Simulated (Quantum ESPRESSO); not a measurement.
# NaTiO2 (R-3m) in Quantum ESPRESSO: convergence with k mesh

Aim: find how far k mesh must go before the results for NaTiO2 settle, at PBEsol. This setting moves, with any that are tied to it; all else stays.

Everything below comes from runs of Quantum ESPRESSO 7.5. Logs are shortened: lines on timing, memory, paths and dates and some standing lists are left out, and cuts for length are marked.

**1. The crystal as given**

Symmetry: R-3m, No. 166, trigonal system. Conventional cell: a = 3.013 Å, b = 3.013 Å, c = 16.197 Å, α = 90.00°, β = 90.00°, γ = 120.00°. Ti (site symmetry -3m) has 6 O at 2.07 Å as nearest neighbours. Na (site symmetry -3m) has 6 O at 2.35 Å as nearest neighbours. Around O (site symmetry 3m) lie 3 Ti at 2.07 Å and 3 Na at 2.35 Å.

The cell comes from a database or a generator and needn't be the stable form of this composition.

**2. With k mesh 2 × 2 × 2**

Contents of pw.in:

```
&CONTROL
  calculation = 'scf'
  prefix = 'pwscf'
  outdir = './tmp'
  pseudo_dir = './pseudo'
  tprnfor = .true.
  tstress = .true.
  disk_io = 'nowf'
/
&SYSTEM
  ibrav = 0
  nat = 4
  ntyp = 3
  ecutwfc = 45
  ecutrho = 360
  nbnd = 24
  occupations = 'smearing'
  smearing = 'gaussian'
  degauss = 0.00367493
/
&ELECTRONS
  conv_thr = 8d-10
  electron_maxstep = 120
  mixing_beta = 0.5
/
ATOMIC_SPECIES
Ti    47.8670 ti_pbesol_v1.4.uspp.F.UPF
Na    22.9898 na_pbesol_v1.5.uspp.F.UPF
O     15.9990 o_pbesol_v1.2.uspp.F.UPF
CELL_PARAMETERS angstrom
   1.5065914500    0.8698309792    5.3990454898
  -1.5065914500    0.8698309792    5.3990454898
   0.0000000000   -1.7396619584    5.3990454898
ATOMIC_POSITIONS crystal
Ti     0.5000000000    0.5000000000    0.5000000000
Na     0.0000000000    0.0000000000    0.0000000000
O      0.2361963900    0.2361963900    0.2361963900
O      0.7638036100    0.7638036100    0.7638036100
K_POINTS automatic
2 2 2 0 0 0
```

Potentials or basis: GBRV 1.5 PBEsol.

Run with:

```console
$ OMP_NUM_THREADS=1 pw.x -in pw.in > pw.out
```

pw.out:

```text
This program is part of the open-source Quantum ESPRESSO suite
     for quantum simulation of materials; please cite
[... 9 lines left out ...]
     --------------------
     sticks:   dense  smooth     PW     G-vecs:    dense   smooth      PW
     Sum        1691     841    255                33025    11647    1961

     Using Slab Decomposition

     bravais-lattice index     =            0
     lattice parameter (alat)  =      10.7193  a.u.
     unit-cell volume          =     286.4806 (a.u.)^3
     number of atoms/cell      =            4
     number of atomic types    =            3
     number of electrons       =        33.00
     number of Kohn-Sham states=           24
     kinetic-energy cutoff     =      45.0000  Ry
     charge density cutoff     =     360.0000  Ry
     scf convergence threshold =      8.0E-10
     mixing beta               =       0.5000
     number of iterations used =            8  plain     mixing
     Exchange-correlation= SLA  PW   PSX  PSC
                           (   1   4  10   8   0   0   0)

     celldm(1)=  10.719281  celldm(2)=   0.000000  celldm(3)=   0.000000
     celldm(4)=   0.000000  celldm(5)=   0.000000  celldm(6)=   0.000000

     crystal axes: (cart. coord. in units of alat)
               a(1) = (   0.265600   0.153344   0.951810 )
               a(2) = (  -0.265600   0.153344   0.951810 )
               a(3) = (   0.000000  -0.306689   0.951810 )

     reciprocal axes: (cart. coord. in units 2 pi/alat)
               b(1) = (  1.882527  1.086878  0.350210 )
               b(2) = ( -1.882527  1.086878  0.350210 )
               b(3) = (  0.000000 -2.173755  0.350210 )

     PseudoPot. # 1 for Ti read from file:
     ti_pbesol_v1.4.uspp.F.UPF
     Pseudo is Ultrasoft + core correction, Zval = 12.0
     Generated by new atomic code, or converted to UPF format
     Using radial grid of  851 points,  6 beta functions with:
                l(1) =   0
                l(2) =   0
                l(3) =   1
                l(4) =   1
                l(5) =   2
                l(6) =   2
     Q(r) pseudized with  6 coefficients,  rinner =    1.000   1.000   1.000
                                                       1.000   1.000

     PseudoPot. # 2 for Na read from file:
     na_pbesol_v1.5.uspp.F.UPF
     Pseudo is Ultrasoft, Zval =  9.0
     Generated by new atomic code, or converted to UPF format
     Using radial grid of  819 points,  5 beta functions with:
                l(1) =   0
                l(2) =   0
                l(3) =   1
                l(4) =   1
                l(5) =   2
     Q(r) pseudized with  8 coefficients,  rinner =    1.250   1.250   1.250
                                                       1.250   1.250

     PseudoPot. # 3 for O  read from file:
     o_pbesol_v1.2.uspp.F.UPF
     Pseudo is Ultrasoft + core correction, Zval =  6.0
     Generated by new atomic code, or converted to UPF format
     Using radial grid of  737 points,  5 beta functions with:
                l(1) =   0
                l(2) =   0
                l(3) =   1
                l(4) =   1
                l(5) =   2
     Q(r) pseudized with  8 coefficients,  rinner =    0.900   0.900   0.900
                                                       0.900   0.900

     atomic species   valence    mass     pseudopotential
     Ti               12.00    47.86700     Ti( 1.00)
     Na                9.00    22.98980     Na( 1.00)
     O                 6.00    15.99900     O ( 1.00)

     12 Sym. Ops., with inversion, found

   Cartesian axes

     site n.     atom                  positions (alat units)
         1        Ti     tau(   1) = (   0.0000000   0.0000000   1.4277147  )
         2        Na     tau(   2) = (   0.0000000   0.0000000   0.0000000  )
         3        O      tau(   3) = (  -0.0000000   0.0000000   0.6744421  )
         4        O      tau(   4) = (   0.0000000   0.0000000   2.1809873  )

     number of k points=     4  Gaussian smearing, width (Ry)=  0.0037
                       cart. coord. in units 2pi/alat
        k(    1) = (   0.0000000   0.0000000   0.0000000), wk =   0.2500000
        k(    2) = (   0.0000000   1.0868777  -0.1751050), wk =   0.7500000
        k(    3) = (   0.9412637   0.5434389  -0.3502100), wk =   0.7500000
        k(    4) = (   0.0000000   0.0000000  -0.5253150), wk =   0.2500000

     Dense  grid:    33025 G-vectors     FFT dimensions: (  72,  72,  72)

     Smooth grid:    11647 G-vectors     FFT dimensions: (  45,  45,  45)

     Check: negative core charge=   -0.000010

     Initial potential from superposition of free atoms

     starting charge      31.9935, renormalised to      33.0000

     negative rho (up, down):  9.947E-04 0.000E+00
     Starting wfcs are   23 randomized atomic wfcs +    1 random wfcs

     Self-consistent Calculation

     iteration #  1     ecut=    45.00 Ry     beta= 0.50
     Davidson diagonalization with overlap
     ethr =  1.00E-02,  avg # of iterations =  4.8

     negative rho (up, down):  9.215E-04 0.000E+00

     total energy              =    -279.05990413 Ry
     estimated scf accuracy    <       0.60282241 Ry

     iteration #  2     ecut=    45.00 Ry     beta= 0.50
     Davidson diagonalization with overlap
     ethr =  1.83E-03,  avg # of iterations =  2.2

     negative rho (up, down):  7.691E-04 0.000E+00

     total energy              =    -279.17514282 Ry
     estimated scf accuracy    <       0.12500299 Ry

     iteration #  3     ecut=    45.00 Ry     beta= 0.50
     Davidson diagonalization with overlap
     ethr =  3.79E-04,  avg # of iterations =  2.0

     negative rho (up, down):  7.890E-04 0.000E+00

     total energy              =    -279.20181544 Ry
     estimated scf accuracy    <       0.05004697 Ry

     iteration #  4     ecut=    45.00 Ry     beta= 0.50
     Davidson diagonalization with overlap
     ethr =  1.52E-04,  avg # of iterations =  1.5

     negative rho (up, down):  7.319E-04 0.000E+00

     total energy              =    -279.20915039 Ry
     estimated scf accuracy    <       0.00224568 Ry

     iteration #  5     ecut=    45.00 Ry     beta= 0.50
     Davidson diagonalization with overlap
     ethr =  6.81E-06,  avg # of iterations =  2.8

     negative rho (up, down):  7.158E-04 0.000E+00

     total energy              =    -279.20930561 Ry
     estimated scf accuracy    <       0.00009860 Ry

     iteration #  6     ecut=    45.00 Ry     beta= 0.50
     Davidson diagonalization with overlap
     ethr =  2.99E-07,  avg # of iterations =  1.5

     negative rho (up, down):  7.115E-04 0.000E+00

     total energy              =    -279.20931816 Ry
     estimated scf accuracy    <       0.00000590 Ry

     iteration #  7     ecut=    45.00 Ry     beta= 0.50
     Davidson diagonalization with overlap
     ethr =  1.79E-08,  avg # of iterations =  2.0

     negative rho (up, down):  7.107E-04 0.000E+00

     total energy              =    -279.20931885 Ry
     estimated scf accuracy    <       0.00000022 Ry

     iteration #  8     ecut=    45.00 Ry     beta= 0.50
     Davidson diagonalization with overlap
     ethr =  6.61E-10,  avg # of iterations =  2.0

     negative rho (up, down):  7.105E-04 0.000E+00

     total energy              =    -279.20931889 Ry
     estimated scf accuracy    <       0.00000001 Ry

     iteration #  9     ecut=    45.00 Ry     beta= 0.50
     Davidson diagonalization with overlap
     ethr =  3.59E-11,  avg # of iterations =  2.0

     negative rho (up, down):  7.105E-04 0.000E+00

     End of self-consistent calculation

          k = 0.0000 0.0000 0.0000 (  1443 PWs)   bands (ev):

   -46.7938 -40.6289 -23.1187 -22.9982 -22.9982 -12.8143 -12.6489 -12.6489
    -8.8031  -7.4658   3.8470   5.6503   5.6503   7.4369   7.8975   7.8975
    11.5431  11.5431  12.2287  13.5244  14.4530  14.4530  17.4150  19.4784

          k = 0.0000 1.0869-0.1751 (  1470 PWs)   bands (ev):

   -46.7299 -40.6051 -23.4981 -23.0990 -22.9902 -12.9266 -12.7087 -12.7006
    -7.9221  -7.4886   4.0459   5.2729   5.7133   5.9001   6.6624   7.0795
    10.9604  12.7800  12.8908  14.5463  14.7683  18.5185  18.7080  19.1537

          k = 0.9413 0.5434-0.3502 (  1456 PWs)   bands (ev):

   -46.7299 -40.6051 -23.4984 -23.0990 -22.9905 -12.9208 -12.7063 -12.7004
    -7.9953  -7.4172   3.7745   5.2128   5.9010   6.0208   6.9225   7.0736
    10.6897  12.7791  12.9067  14.7402  14.7879  16.8601  19.3024  20.8190

          k = 0.0000 0.0000-0.5253 (  1426 PWs)   bands (ev):

   -46.7937 -40.6290 -23.1178 -22.9982 -22.9982 -12.8412 -12.6490 -12.6490
    -8.5590  -7.7183   4.6244   5.6893   5.6893   6.1653   7.8231   7.8231
    11.5564  11.5564  12.2926  14.5031  14.5031  15.3749  16.0884  18.9493

     the Fermi energy is    10.9452 ev

!    total energy              =    -279.20931889 Ry
     estimated scf accuracy    <          6.6E-10 Ry
     smearing contrib. (-TS)   =      -0.00070863 Ry
     internal energy E=F+TS    =    -279.20861026 Ry

     The total energy is F=E-TS. E is the sum of the following terms:
     one-electron contribution =    -115.12748801 Ry
     hartree contribution      =      73.33588231 Ry
     xc contribution           =     -46.61372028 Ry
     ewald contribution        =    -190.80328428 Ry

     convergence has been achieved in   9 iterations

     negative rho (up, down):  7.105E-04 0.000E+00

     Forces acting on atoms (cartesian axes, Ry/au):

     atom    1 type  1   force =    -0.00000000    0.00000000    0.00000000
     atom    2 type  2   force =    -0.00000000   -0.00000000   -0.00000000
     atom    3 type  3   force =     0.00000000    0.00000000   -0.00779801
     atom    4 type  3   force =    -0.00000000    0.00000000    0.00779801

     Total force =     0.011028     Total SCF correction =     0.000009

     Computing stress (Cartesian axis) and pressure

     negative rho (up, down):  7.105E-04 0.000E+00
          total   stress  (Ry/bohr**3)                   (kbar)     P=      -43.90
  -0.00044390   0.00000000   0.00000000          -65.30        0.00        0.00
   0.00000000  -0.00044390  -0.00000000            0.00      -65.30       -0.00
  -0.00000000  -0.00000000  -0.00000755           -0.00       -0.00       -1.11

=------------------------------------------------------------------------------=
   JOB DONE.
=------------------------------------------------------------------------------=
```

Run time: 11 s. Hardware: 1 thread of Arm Neoverse V2, shared host; peak memory 0.16 GiB.

What came out:

| Quantity | Value |
| --- | --- |
| Free energy | -3798.8363 eV |
| Pressure | -4.4 GPa |
| Largest force | 0.200 eV/Å |
| Band gap on the k mesh | none (metal or under the smearing width) |

**3. With k mesh 3 × 3 × 3**

Changes to pw.in since step 2:

```diff
@@ -39,2 +39,2 @@
 K_POINTS automatic
-2 2 2 0 0 0
+3 3 3 0 0 0
```

Potentials or basis: GBRV 1.5 PBEsol.

Run with:

```console
$ OMP_NUM_THREADS=1 pw.x -in pw.in > pw.out
```

Run time: 13 s. Hardware: 1 thread of Arm Neoverse V2, shared host; peak memory 0.16 GiB.

What came out:

```yaml
Free_energy: -3798.9469 eV
Pressure: -4.0 GPa
Largest_force: 0.017 eV/Å
Band_gap_on_the_k_mesh: none (metal or under the smearing width)
```

**4. With k mesh 4 × 4 × 4**

Changes to pw.in since step 3:

```diff
@@ -39,2 +39,2 @@
 K_POINTS automatic
-3 3 3 0 0 0
+4 4 4 0 0 0
```

Run with:

```console
$ OMP_NUM_THREADS=1 pw.x -in pw.in > pw.out
```

It took 23 s on 1 thread of Arm Neoverse V2, shared host; peak memory 0.17 GiB.

Results:

```
Free energy            : -3798.9159 eV
Pressure               : -3.6 GPa
Largest force          : 0.047 eV/Å
Band gap on the k mesh : none (metal or under the smearing width)
```

**5. With k mesh 6 × 6 × 6**

Changes to pw.in since step 4:

```diff
@@ -39,2 +39,2 @@
 K_POINTS automatic
-4 4 4 0 0 0
+6 6 6 0 0 0
```

Run with:

```console
$ OMP_NUM_THREADS=1 pw.x -in pw.in > pw.out
```

It took 44 s on 1 thread of Arm Neoverse V2, shared host; peak memory 0.18 GiB.

Results:

| Item | Value |
| --- | --- |
| Free energy | -3798.8487 eV |
| Pressure | -3.3 GPa |
| Largest force | 0.118 eV/Å |
| Band gap on the k mesh | none (metal or under the smearing width) |

**6. With k mesh 8 × 8 × 8**

Changes to pw.in since step 5:

```diff
@@ -39,2 +39,2 @@
 K_POINTS automatic
-6 6 6 0 0 0
+8 8 8 0 0 0
```

Potentials or basis: GBRV 1.5 PBEsol.

Run with:

```console
$ OMP_NUM_THREADS=1 pw.x -in pw.in > pw.out
```

Wall time 82 s (1 thread of Arm Neoverse V2, shared host); peak memory 0.19 GiB.

Results (log left out):

```yaml
Free_energy: -3798.8720 eV
Pressure: -3.4 GPa
Largest_force: 0.034 eV/Å
Band_gap_on_the_k_mesh: none (metal or under the smearing width)
```

**7. With k mesh 9 × 9 × 9**

Changes to pw.in since step 6:

```diff
@@ -39,2 +39,2 @@
 K_POINTS automatic
-8 8 8 0 0 0
+9 9 9 0 0 0
```

Run with:

```console
$ OMP_NUM_THREADS=1 pw.x -in pw.in > pw.out
```

It took 1.8 min on 1 thread of Arm Neoverse V2, shared host; peak memory 0.2 GiB.

Results (log left out):

```yaml
Free_energy: -3798.8731 eV
Pressure: -3.4 GPa
Largest_force: 0.029 eV/Å
Band_gap_on_the_k_mesh: none (metal or under the smearing width)
```

**8. With k mesh 10 × 10 × 10**

Changes to pw.in since step 7:

```diff
@@ -39,2 +39,2 @@
 K_POINTS automatic
-9 9 9 0 0 0
+10 10 10 0 0 0
```

Run with:

```console
$ OMP_NUM_THREADS=1 pw.x -in pw.in > pw.out
```

Run time: 2.3 min. Hardware: 1 thread of Arm Neoverse V2, shared host; peak memory 0.22 GiB.

The run converged. Its results:

- Free energy: -3798.8685 eV
- Pressure: -3.4 GPa
- Largest force: 0.042 eV/Å
- Band gap on the k mesh: none (metal or under the smearing width)

**9. With k mesh 12 × 12 × 12**

Changes to pw.in since step 8:

```diff
@@ -39,2 +39,2 @@
 K_POINTS automatic
-10 10 10 0 0 0
+12 12 12 0 0 0
```

Potentials or basis: GBRV 1.5 PBEsol.

Run with:

```console
$ OMP_NUM_THREADS=1 pw.x -in pw.in > pw.out
```

It took 3.7 min on 1 thread of Arm Neoverse V2, shared host; peak memory 0.26 GiB.

It converged, with:

- Free energy: -3798.8670 eV
- Pressure: -3.4 GPa
- Largest force: 0.049 eV/Å
- Band gap on the k mesh: none (metal or under the smearing width)

**10. With k mesh 14 × 14 × 14**

Changes to pw.in since step 9:

```diff
@@ -39,2 +39,2 @@
 K_POINTS automatic
-12 12 12 0 0 0
+14 14 14 0 0 0
```

Run with:

```console
$ OMP_NUM_THREADS=1 pw.x -in pw.in > pw.out
```

Wall time 5 min (1 thread of Arm Neoverse V2, shared host); peak memory 0.31 GiB.

Results (log left out):

```
Free energy            : -3798.8695 eV
Pressure               : -3.4 GPa
Largest force          : 0.035 eV/Å
Band gap on the k mesh : none (metal or under the smearing width)
```

**11. The series at a glance**

```csv
k mesh,"energy less the tightest run, at zero smearing (meV/atom)",pressure (GPa),largest force (eV/Å),SCF cycles,CPU time (s),peak memory (GiB)
2 × 2 × 2,9.22,-4.39,0.200,9,11,0.16
3 × 3 × 3,-18.92,-3.97,0.017,9,13,0.16
4 × 4 × 4,-11.31,-3.60,0.047,10,23,0.17
6 × 6 × 6,5.68,-3.31,0.118,10,44,0.18
8 × 8 × 8,-0.66,-3.42,0.034,10,82,0.19
9 × 9 × 9,-0.93,-3.41,0.029,10,110,0.2
10 × 10 × 10,0.31,-3.37,0.042,10,140,0.22
12 × 12 × 12,0.76,-3.37,0.049,10,220,0.26
14 × 14 × 14,0.00,-3.40,0.035,9,300,0.31
```

Against the tightest run, the energy stays within 1 meV/atom from 8 × 8 × 8 on; the pressure stays within 0.1 GPa from 6 × 6 × 6 on. Not settled before the last step: the largest force (to 0.005 eV/Å). Meshes of other sizes hit other points, so gaps and Fermi surfaces needn't settle smoothly. The tightest run that finished is the yardstick and may itself not be fully converged.

Caveats: an odd number of electrons without spin polarisation forces a metal; a magnetic or distorted state may lie lower; semilocal functionals often make such compounds metallic where correlation or magnetic order opens a gap, which also shifts bond lengths.
